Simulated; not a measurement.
# TiPd (Pm-3m): notebook

The runs below take TiPd through phonons, band structure, with PBE, LDA.

Program: an electronic-structure code. These are calculated values, not measurements. Logs are shortened: lines on timing, memory, paths and dates and some standing lists are left out, and cuts for length are marked.

**1. Starting point**

It takes space group Pm-3m (No. 221, cubic). The conventional cell has a = 3.180 Å, b = 3.180 Å, c = 3.180 Å, α = 90.00°, β = 90.00°, γ = 90.00°. Pd (site symmetry m-3m) has 8 Ti at 2.75 Å as nearest neighbours. Ti (site symmetry m-3m) is surrounded by 8 Pd at 2.75 Å.

**2. Phonons, PBE**

The input, input.yaml:

```yaml
crystal:
  lattice:
    - [3.18, 0.0, 0.0]
    - [0.0, 3.18, 0.0]
    - [0.0, 0.0, 3.18]
  atoms:
    - { symbol: Pd, position: [0.0, 0.0, 0.0] }
    - { symbol: Ti, position: [0.5, 0.5, 0.5] }
hamiltonian:
  xc: pbe
  pseudopotentials: { kind: paw }
kpoints:
  mp_grid: { grid: [6, 6, 6] }
scf:
  occupations: { method: fermi_dirac, width: 0.05 }
phonons:
  method: dfpt
  qmesh: [2, 2, 2]
  temperatures: { t_max: 1000, t_step: 100 }
  qpath:
    path:
      - [[0.0, 0.0, 0.0], [0.0, 0.5, 0.0], [0.5, 0.5, 0.0], [0.0, 0.0, 0.0], [0.5, 0.5, 0.5], [0.0, 0.5, 0.0]]
      - [[0.5, 0.5, 0.0], [0.5, 0.5, 0.5]]
    npoints: 8
```

Potentials or basis: built-in PAW.

On the command line:

```sh
> dft run input.yaml --threads 2 --pin off --max-ram 5632MiB --backend cpu --events-out ev --progress --plain --runs-dir out
```

Log:

```text
Warning: RAYON_NUM_THREADS=2 ignored (pool sized by the plan → 2); use --threads N
Engine: dft, x86_64-unknown-linux-gnu
Pseudopotentials: kind: paw
Pseudopotential: Pd, paw, valence charge 18, recommended cutoff 420 eV (normal), Pd.paw
Pseudopotential: Ti, paw, valence charge 12, recommended cutoff 420 eV (normal), Ti.paw
Functional definition: PBE
  parameter kappa = 0.804
  parameter beta = 0.06672455060314922
  exchange = pbe_x(kappa = kappa, mu = beta*pi^2/3)
  correlation = pbe_c(beta = beta)
Crystal: 2 atoms, lattice volume = 32.157 Å³
Basis set: ecut = 420 eV, 619 PW (Γ), exchange–correlation on 48×48×48 points (8 copies of the dense FFT grid, shifted against one another)
Bands: 19, of which v1, the nominal top of the filled ones, is band 15 counted from 1 (14 counted from 0)
Symmetry: 48 space group operations
k-points: 20 of 216
Non-local potential: Pd, projectors of the file, l = 0: 2, l = 1: 2, l = 2: 2, l = 3: 1
Non-local potential: Ti, projectors of the file, l = 0: 3, l = 1: 2, l = 2: 3, l = 3: 1
PAW form: soft (Blöchl's): semilocal exchange-correlation on the pseudo side does not see the compensation charge
PAW one-centre angular grid: Pd, 590 points (default); XC on 64 Gauss nodes
PAW one-centre angular grid: Ti, 590 points (default); XC on 64 Gauss nodes
Initial density: superposition of atomic densities (neutral atoms: chi_scale 0, normalization atom), corrected by the library's trained network
Initial wavefunctions: pseudopotential atomic-orbital guess
Functional: x = pbe(κ = 0.804, μ = 0.2195149727645171), c = pbe(β = 0.06672455060314922)
SCF iter   1: F=—  HF=-9473.463540 eV  |F-HF|=—  |Δ(HF+E_count)|=         —  Δρ=3.87e-3  dr2=6.11e-3  ethr=1.77e-3  ⟨swp⟩=5.1  Hψ=1546  notcnv=0
preconditioner: auto → none  [metal: Δε(μ)=0.003 eV  Ē_g=4.534 eV  σ=0.050 eV  W_gap=0.02  n_scr=6 (ndim 8)  ℏωp=24.5 eV  f_vac=0.000  D(μ)=4.46/eV (n_scr^D=80)  sad-step TF]
SCF iter   2: F=—  HF=-9473.463887 eV  |F-HF|=—  |Δ(HF+E_count)|=   3.46e-4  Δρ=2.54e-3  dr2=3.14e-3  ethr=2.04e-5  ⟨swp⟩=1.5  Hψ=566  notcnv=0
SCF iter   3: F=—  HF=-9473.463560 eV  |F-HF|=—  |Δ(HF+E_count)|=   3.26e-4  Δρ=5.08e-4  dr2=8.41e-5  ethr=1.05e-5  ⟨swp⟩=1.8  Hψ=416  notcnv=0
SCF iter   4: F=—  HF=-9473.463554 eV  |F-HF|=—  |Δ(HF+E_count)|=   6.16e-6  Δρ=2.39e-4  dr2=1.51e-5  ethr=2.80e-7  ⟨swp⟩=2.2  Hψ=553  notcnv=0
SCF iter   5: F=—  HF=-9473.463556 eV  |F-HF|=—  |Δ(HF+E_count)|=   1.92e-6  Δρ=5.62e-5  dr2=7.91e-7  ethr=5.04e-8  ⟨swp⟩=2.0  Hψ=530  notcnv=0
SCF iter   6: F=—  HF=-9473.463555 eV  |F-HF|=—  |Δ(HF+E_count)|=   7.50e-7  Δρ=8.64e-6  dr2=1.79e-8  ethr=2.64e-9  ⟨swp⟩=2.5  Hψ=550  notcnv=0
SCF iter   7: F=—  HF=-9473.463555 eV  |F-HF|=—  |Δ(HF+E_count)|=   1.51e-9  Δρ=6.42e-7  dr2=5.45e-11  ethr=5.95e-11  ⟨swp⟩=2.1  Hψ=572  notcnv=0
SCF iter   8: F=-9473.463555 eV  HF=-9473.463555 eV  |F-HF|=1.82e-12  |Δ(HF+E_count)|=  2.00e-11  Δρ=3.16e-8  dr2=1.21e-13  ethr=1.00e-12  ⟨swp⟩=5.0  Hψ=1499  notcnv=0
SCF 1 converged in 8 iterations: F = -9473.463555 eV  dr2 = 1.21e-13
Initial density: read from a saved state, or passed on in memory by an earlier SCF of this step, an earlier step, the calling program or the single point that the run made first
iter 1 solved again at ethr=3.90e-8 eV; its pass at ethr=3.10e-3 eV (dr2=1.17e-5 eV) is discarded
SCF iter   1: F=—  HF=-9473.463557 eV  |F-HF|=—  |Δ(HF+E_count)|=         —  Δρ=3.25e-7  dr2=4.59e-11  ethr=3.90e-8  ⟨swp⟩=3.0  Hψ=2481  notcnv=0
eigensolver tolerance schedule: the retry pair's looser diagonalisation over-reported the residual by 255476.01 of it (diagonalisation noise at an unbounded share of the residual, at the tolerance the schedule requests for it); recorded, not acted on — ethr = c·dr2/N_el stays at c = 1.0e-1
preconditioner: auto → none  [metal: Δε(μ)=0.031 eV  Ē_g=4.549 eV  σ=0.050 eV  W_gap=0.15  n_scr=6 (ndim 8)  ℏωp=24.5 eV  f_vac=0.000  D(μ)=4.44/eV (n_scr^D=80)]
SCF iter   2: F=—  HF=-9473.463555 eV  |F-HF|=—  |Δ(HF+E_count)|=   2.14e-6  Δρ=2.08e-7  dr2=1.82e-11  ethr=1.00e-12  ⟨swp⟩=3.0  Hψ=781  notcnv=0
iter 3 did not close the SCF: its close was put off for the readings that it lacked (scf_convergence_deferred on its scf_iter line)
SCF iter   3: F=-9473.463555 eV  HF=-9473.463555 eV  |F-HF|=3.64e-12  |Δ(HF+E_count)|=  1.82e-12  Δρ=1.22e-7  dr2=6.21e-12  ethr=1.00e-12  ⟨swp⟩=1.0  Hψ=380  notcnv=0
iter 4 did not close the SCF: its close was put off for the readings that it lacked (scf_convergence_deferred on its scf_iter line)
SCF iter   4: F=-9473.463555 eV  HF=-9473.463555 eV  |F-HF|=3.64e-12  |Δ(HF+E_count)|=  1.82e-12  Δρ=3.32e-8  dr2=4.32e-13  ethr=1.00e-12  ⟨swp⟩=1.0  Hψ=380  notcnv=0
iter 5 did not close the SCF: its close was put off for the readings that it lacked (scf_convergence_deferred on its scf_iter line)
SCF iter   5: F=-9473.463555 eV  HF=-9473.463555 eV  |F-HF|=0.00e0  |Δ(HF+E_count)|=    0.00e0  Δρ=7.66e-9  dr2=1.94e-14  ethr=1.00e-12  ⟨swp⟩=1.0  Hψ=380  notcnv=0
iter 6 did not close the SCF: its close was put off for the readings that it lacked (scf_convergence_deferred on its scf_iter line)
SCF iter   6: F=-9473.463555 eV  HF=-9473.463555 eV  |F-HF|=3.64e-12  |Δ(HF+E_count)|=    0.00e0  Δρ=1.56e-9  dr2=7.59e-16  ethr=1.00e-12  ⟨swp⟩=1.0  Hψ=380  notcnv=0
SCF iter   7: F=-9473.463555 eV  HF=-9473.463555 eV  |F-HF|=0.00e0  |Δ(HF+E_count)|=    0.00e0  Δρ=6.39e-10  dr2=1.29e-16  ethr=1.00e-12  ⟨swp⟩=1.0  Hψ=840  notcnv=0
SCF 2 converged in 7 iterations: F = -9473.463555 eV  dr2 = 1.29e-16
phonons: the bands overlap, so this run is a metal and interpolates without the dipole-dipole term. If the crystal is really an insulator or semiconductor, its LO-TO splitting is missing
NSCF: frozen V_eff on 20 k-points
NSCF: frozen V_eff on 40 k-points
DFPT response loops at q = (0, 0, 0) (fractional): preconditioner auto → Kerker (q_TF=auto, 2.697 Å⁻¹) (partly filled bands, converged f_vac=0.000); β = 1.00, the filter's whole step (`scf.mixing.beta` (0.50) is not read by the response loops under this deck's `scf.mixing.preconditioner`; to damp them name `kerker` or `kerker_dos`, under which they read `scf.mixing.beta`, and type it under 1.00, their step now; both keys bind the ground state too); Broyden in place of MSR1
NSCF: frozen V_eff on 128 k-points
DFPT response loops at q = (0, 0, -0.5) (fractional): mixed as the last ones told, above
NSCF: frozen V_eff on 128 k-points
DFPT response loops at q = (0, -0.5, -0.5) (fractional): mixed as the last ones told, above
NSCF: frozen V_eff on 80 k-points
DFPT response loops at q = (-0.5, -0.5, -0.5) (fractional): mixed as the last ones told, above
SCF converged after 8 iterations
Free energy (F): -9473.463555 eV
Harris-Foulkes:  -9473.463555 eV  (|F-HF|=1.82e-12)
Internal energy: -9473.428119 eV  (E = F + TS)
E sigma→0 (E₀):  -9473.445837 eV
Entropy (-TS):   -0.035436 eV (-17.718 meV/atom)
Fermi energy:    17.024307 eV
--- Per-component energies (eV) ---
  E_band       = -329.575578
  E_kinetic    = 785.339889
  E_local      = -2750.207961  (includes V_loc(G=0)·N_el)
  E_nonlocal   = 222.756478
  E_hartree    = 1123.040197
  E_xc         = -266.909745
  E_vxc        = -334.571608  (∫ρ·V_xc dr)
  E_paw        = -4796.691843  (= ΣΔE_a)
  E_vpaw       = -498.973111  (= ΣTr[D̂ρ^β])
  E_aug_tail   = 0.000351  (compensation charges beyond the density's cutoff)
  E_ewald      = -3790.755485
  E_smearing   = -0.035436  (= −TS)
  E_closure    = -0.000000  (closes the sum)
  Σ components = -9473.463555   (vs F -9473.463555, Δ=0.00e0)
--- Band table (eV; the first three rows and the last of 20) ---
  k-point 0: bands = ["-68.1770", "-40.5151", "-33.8729", "-33.8729", "-33.8729", "-16.6782", "-16.6782", "-16.6782", "9.6622", "11.8497", "11.8497", "13.9311", "13.9311", "13.9311", "17.4177", "17.4177", "19.0918", "19.0918", "19.0918"]
  k-point 1: bands = ["-68.1764", "-40.5123", "-33.8826", "-33.8719", "-33.8719", "-16.7188", "-16.6763", "-16.6763", "10.1521", "12.0274", "12.1259", "13.8504", "13.8504", "14.0182", "17.1369", "17.5001", "18.5284", "18.5284", "18.9519"]
  k-point 2: bands = ["-68.1752", "-40.5067", "-33.9018", "-33.8698", "-33.8698", "-16.7992", "-16.6724", "-16.6724", "11.3689", "12.4510", "12.8088", "13.6973", "13.6973", "14.2072", "16.5072", "17.2669", "17.6918", "17.6918", "18.6582"]
  k-point 19: bands = ["-68.1701", "-40.4747", "-33.9077", "-33.9077", "-33.9077", "-16.8047", "-16.8047", "-16.8047", "12.5890", "12.5890", "12.5890", "15.0364", "15.0364", "15.3063", "15.3063", "15.3063", "19.3009", "19.3009", "23.6951"]
--- Phonons (Γ-DFPT): 2 representative perturbations + reference (Σ response iterations 7) ---
  ASR residual: 7.270e-4 → 0.000e0 eV/Å²; symmetrization residual: 2.156e-7 eV/Å²
  ASR residual per site (eV/Å²): 2.53e-4 7.27e-4
  Γ frequencies (cm⁻¹): 0.00 0.00 0.00 166.45 166.45 166.45
--- Phonons (arbitrary-q DFPT): 4 irreducible q on the 2×2×2 mesh ---
  q = [0.0000, 0.0000, 0.0000] (star 1, of the zone-centre solve; hermiticity 1.28e-7, symmetrization 1.16e-11): -0.00 -0.00 0.00 166.45 166.45 166.45
  q = [0.0000, 0.0000, -0.5000] (star 3, 4 solved perturbations in 208 linear systems a pass and spin channel, the states on 64 of 216 k-point pairs; hermiticity 5.98e-14, symmetrization 3.11e-12): 66.02 71.18 71.18 157.06 157.06 213.07
  q = [0.0000, -0.5000, -0.5000] (star 3, 4 solved perturbations in 208 linear systems a pass and spin channel, the states on 64 of 216 k-point pairs; hermiticity 2.32e-6, symmetrization 4.05e-13): -91.47 -91.47 52.61 136.34 218.06 218.06
  q = [-0.5000, -0.5000, -0.5000] (star 1, 2 solved perturbations on 40 of 216 k-point pairs; hermiticity 1.35e-13, symmetrization 9.30e-12): 53.23 53.23 53.23 178.52 178.52 178.52
  sum rule: each row above includes the acoustic sum rule's correction from the zone centre's row sums; it moved no ω² by more than (2.03 cm⁻¹)²
  mesh force constants: q→R imaginary residual 3.16e-17; ASR residual 7.270e-4 → 0.000e0 eV/Å²; symmetrization residual 6.217e-15 eV/Å²
  interpolated dispersion: 50 rows × 6 modes
  density of states and harmonic sums: on the 20×20×20 q-mesh, interpolated from the force constants of a 2×2×2 supercell (no non-analytic term)
  largest difference from the sums on the solved wave vectors: F 2.58e-2 eV, S 4.92e-5 and C_V 2.34e-5 eV/K
  zero-point energy: 0.039102 eV/cell   skipped modes (ω ≤ 0): 379, of them read as no rigid motion or as one in doubt: 376 (1.396e0 modes/cell left out, lowest -91.47 cm⁻¹)   left out of the sums: 2.33e-1 of the cell's modes: C_V's classical limit lies that fraction below 3 k_B per atom; for a crystal, a wire or a layer, F and S can be off by more, and a phonons.interpolated_qmesh denser along its periods is the remedy for the sampling
```

Wall time 7.2 s (2 threads of AMD EPYC 9R45 (Zen 5), shared host); peak memory 0.56 GiB.

Results:

```yaml
Free_energy: -9473.4636 eV
Band_gap_on_the_k_mesh: none (metal or under the smearing width)
Highest_phonon_frequency: 218 cm⁻¹
Most_unstable_mode: 91i cm⁻¹
```

Levels at points of the mesh, in eV from the Fermi level:
| k point | band 12 | band 13 | band 14 | band 15 | band 16 | band 17 | band 18 | band 19 |
| --- | --- | --- | --- | --- | --- | --- | --- | --- |
| (0.00, 0.00, 0.00) | -3.09 | -3.09 | -3.09 | 0.39 | 0.39 | 2.07 | 2.07 | 2.07 |
| (0.00, 0.00, -0.50) | -3.40 | -3.40 | -2.71 | -0.89 | -0.65 | 0.33 | 0.33 | 1.48 |
| (0.00, -0.50, -0.50) | -4.01 | -2.03 | -0.80 | 0.41 | 0.41 | 0.82 | 2.09 | 2.09 |
| (-0.50, -0.50, -0.50) | -1.99 | -1.99 | -1.72 | -1.72 | -1.72 | 2.28 | 2.28 | 6.67 |

Phonon frequencies in cm⁻¹ (negative: imaginary):
| q point | frequencies |
| --- | --- |
| (0.000, 0.000, 0.000) | 0 0 0 166 166 166 |
| (0.000, 0.000, -0.500) | 66 71 71 157 157 213 |
| (0.000, -0.500, -0.500) | -91 -91 53 136 218 218 |
| (-0.500, -0.500, -0.500) | 53 53 53 179 179 179 |

Caveat: some modes are imaginary; the q mesh is small, so phonon branches between its points and thermal values are rough; some levels weren't fully converged.

**3. Band structure, PBE**

The input, input.yaml:

```yaml
crystal:
  lattice:
    - [3.18, 0.0, 0.0]
    - [0.0, 3.18, 0.0]
    - [0.0, 0.0, 3.18]
  atoms:
    - { symbol: Pd, position: [0.0, 0.0, 0.0] }
    - { symbol: Ti, position: [0.5, 0.5, 0.5] }
hamiltonian:
  xc: pbe
  pseudopotentials: { kind: paw }
kpoints:
  mp_grid: { grid: [8, 8, 8] }
  band_path:
    path:
      - [[0.0, 0.0, 0.0], [0.0, 0.5, 0.0], [0.5, 0.5, 0.0], [0.0, 0.0, 0.0], [0.5, 0.5, 0.5], [0.0, 0.5, 0.0]]
      - [[0.5, 0.5, 0.0], [0.5, 0.5, 0.5]]
    npoints: 14
scf:
  occupations: { method: fermi_dirac, width: 0.05 }
  n_extra_bands: 6
output:
  forces: true
  stress: true
  eigenvalues: true
  fatbands: false
```

Potentials or basis: built-in PAW.

On the command line:

```sh
> dft run input.yaml --threads 2 --pin off --max-ram 5632MiB --backend cpu --events-out ev --progress --plain --runs-dir out
```

Log:

```text
Warning: RAYON_NUM_THREADS=2 ignored (pool sized by the plan → 2); use --threads N
scf.n_extra_bands = 6 over 15 filled bands (N_el = 30.0): the run solves 21 bands
[... 9 set-up lines as earlier in the session ...]
Crystal: 2 atoms, lattice volume = 32.157 Å³
Basis set: ecut = 420 eV, 619 PW (Γ), exchange–correlation on 48×48×48 points (8 copies of the dense FFT grid, shifted against one another)
Bands: 21, of which v1, the nominal top of the filled ones, is band 15 counted from 1 (14 counted from 0)
[... 1 set-up line as earlier in the session ...]
Space group: Pm-3m (ITA 221), of the structure as read, at distance tolerance 3.2e-5 Å
k-points: 35 of 512
[... 8 set-up lines as earlier in the session ...]
SCF iter   1: F=—  HF=-9473.453658 eV  |F-HF|=—  |Δ(HF+E_count)|=         —  Δρ=1.80e-3  dr2=7.09e-4  ethr=1.77e-3  ⟨swp⟩=5.2  Hψ=3131  notcnv=0  defer=3
preconditioner: auto → none  [metal: Δε(μ)=0.048 eV  Ē_g=6.281 eV  σ=0.050 eV  W_gap=0.23  n_scr=6 (ndim 8)  ℏωp=24.5 eV  f_vac=0.000  D(μ)=3.58/eV (n_scr^D=56)  sad-step TF]
SCF iter   2: F=—  HF=-9473.454176 eV  |F-HF|=—  |Δ(HF+E_count)|=   5.18e-4  Δρ=1.25e-3  dr2=5.38e-4  ethr=2.36e-6  ⟨swp⟩=1.6  Hψ=1132  notcnv=0  defer=4
SCF iter   3: F=—  HF=-9473.454166 eV  |F-HF|=—  |Δ(HF+E_count)|=   9.93e-6  Δρ=2.26e-4  dr2=1.21e-5  ethr=1.79e-6  ⟨swp⟩=1.4  Hψ=756  notcnv=0  defer=4
SCF iter   4: F=—  HF=-9473.454143 eV  |F-HF|=—  |Δ(HF+E_count)|=   2.29e-5  Δρ=8.77e-5  dr2=2.50e-6  ethr=4.04e-8  ⟨swp⟩=2.1  Hψ=1236  notcnv=0  defer=4
SCF iter   5: F=—  HF=-9473.454143 eV  |F-HF|=—  |Δ(HF+E_count)|=   2.99e-7  Δρ=1.69e-5  dr2=1.06e-7  ethr=8.35e-9  ⟨swp⟩=2.1  Hψ=882  notcnv=0  defer=4
SCF iter   6: F=-9473.454143 eV  HF=-9473.454143 eV  |F-HF|=5.60e-10  |Δ(HF+E_count)|=   7.39e-9  Δρ=1.75e-6  dr2=8.69e-10  ethr=3.33e-10  ⟨swp⟩=4.2  Hψ=2100  notcnv=0
SCF 1 converged in 6 iterations: F = -9473.454143 eV  dr2 = 8.69e-10
NSCF: frozen V_eff on 86 k-points
SCF converged after 6 iterations
Free energy (F): -9473.454143 eV
Harris-Foulkes:  -9473.454143 eV  (|F-HF|=5.60e-10)
Internal energy: -9473.424761 eV  (E = F + TS)
E sigma→0 (E₀):  -9473.439452 eV
Entropy (-TS):   -0.029381 eV (-14.691 meV/atom)
Fermi energy:    16.917920 eV
--- Per-component energies (eV) ---
  E_band       = -329.819820
  E_kinetic    = 785.204664
  E_local      = -2749.676346  (includes V_loc(G=0)·N_el)
  E_nonlocal   = 222.584515
  E_hartree    = 1122.728934
  E_xc         = -266.931393
  E_vxc        = -334.600209  (∫ρ·V_xc dr)
  E_paw        = -4796.580001  (= ΣΔE_a)
  E_vpaw       = -498.789415  (= ΣTr[D̂ρ^β])
  E_aug_tail   = 0.000351  (compensation charges beyond the density's cutoff)
  E_ewald      = -3790.755485
  E_smearing   = -0.029381  (= −TS)
  E_closure    = -0.000000  (closes the sum)
  Σ components = -9473.454143   (vs F -9473.454143, Δ=0.00e0)
--- Forces (eV/Å), atoms counted from 1 ---
  atom   1  Pd    -0.00000000    -0.00000000     0.00000000
  atom   2  Ti     0.00000000     0.00000000     0.00000000
  max |Σ_I F_I| component: 5.67e-29 eV/Å
--- Stress (GPa, compression-positive) ---
       -0.454840       0.000000       0.000000
        0.000000      -0.454840       0.000000
        0.000000       0.000000      -0.454840
  P = ⅓ Tr σ = -0.4548 GPa (-4.548 kbar)
--- Band table (eV; the first three rows and the last of 35) ---
  k-point 0: bands = ["-68.1543", "-40.5832", "-33.8502", "-33.8502", "-33.8502", "-16.7426", "-16.7426", "-16.7426", "9.6629", "11.8621", "11.8621", "13.9451", "13.9451", "13.9451", "17.3885", "17.3885", "19.0420", "19.0420", "19.0420", "24.9059", "24.9059"]
  k-point 1: bands = ["-68.1539", "-40.5816", "-33.8559", "-33.8496", "-33.8496", "-16.7663", "-16.7414", "-16.7414", "9.9424", "11.9648", "12.0213", "13.8980", "13.8980", "13.9962", "17.2257", "17.4434", "18.6961", "18.6961", "18.9600", "23.7144", "25.5986"]
  k-point 2: bands = ["-68.1531", "-40.5776", "-33.8695", "-33.8482", "-33.8482", "-16.8231", "-16.7387", "-16.7387", "10.7136", "12.2408", "12.4428", "13.7884", "13.7884", "14.1264", "16.8044", "17.4776", "18.0306", "18.0306", "18.7557", "21.6041", "27.2924"]
  k-point 34: bands = ["-68.1474", "-40.5430", "-33.8850", "-33.8850", "-33.8850", "-16.8685", "-16.8685", "-16.8685", "12.6031", "12.6031", "12.6031", "15.0607", "15.0607", "15.2786", "15.2786", "15.2786", "19.2469", "19.2469", "23.7078", "25.1103", "25.1103"]
```

bands.tsv:

```text
# k_distance	band_0	band_1	band_2	band_3	band_4	band_5	band_6	band_7	band_8	band_9	band_10	band_11	band_12	band_13	band_14	band_15	band_16	band_17	band_18	band_19	band_20
# fermi_ev = 16.917920
[... 98 lines left out ...]
7.328032	-85.065418	-57.461598	-50.803154	-50.803154	-50.800803	-33.786718	-33.786718	-33.779145	-4.360896	-4.295430	-4.295430	-2.337518	-1.859430	-1.578698	-1.578698	-1.284995	2.227708	2.326033	6.789965	7.258877	7.258877
7.398598	-85.065335	-57.461103	-50.802954	-50.802954	-50.802357	-33.786503	-33.786503	-33.784585	-4.326485	-4.309926	-4.309926	-2.046542	-1.857783	-1.624164	-1.624164	-1.482189	2.302855	2.328216	6.789152	7.795463	7.795463
7.469164	-85.065306	-57.460935	-50.802888	-50.802888	-50.802888	-33.786431	-33.786431	-33.786431	-4.314824	-4.314824	-4.314824	-1.857225	-1.857225	-1.639362	-1.639362	-1.639362	2.328956	2.328956	6.789891	8.192355	8.192355
```

It took 1.4 s on 2 threads of Intel Xeon Platinum 8259CL at 2.50GHz (Skylake/Cascade Lake), shared host; peak memory 0.37 GiB.

Results:

```
Free energy            : -9473.4541 eV
Pressure               : -0.5 GPa
Band gap on the k mesh : none (metal or under the smearing width)
```

Levels at the corners of the path, in eV from the Fermi level:
```csv
point,band 13,band 14,band 15,band 16,band 17,band 18
Γ,-2.97,-2.97,0.47,0.47,2.12,2.12
X,-3.28,-2.59,-0.82,-0.53,0.39,0.39
M,-1.90,-0.70,0.51,0.51,0.89,2.16
Γ,-2.97,-2.97,0.47,0.47,2.12,2.12
R,-1.86,-1.64,-1.64,-1.64,2.33,2.33
X,-3.28,-2.59,-0.82,-0.53,0.39,0.39
M,-1.90,-0.70,0.51,0.51,0.89,2.16
R,-1.86,-1.64,-1.64,-1.64,2.33,2.33
```

(Part 1 of 2 ends here.)
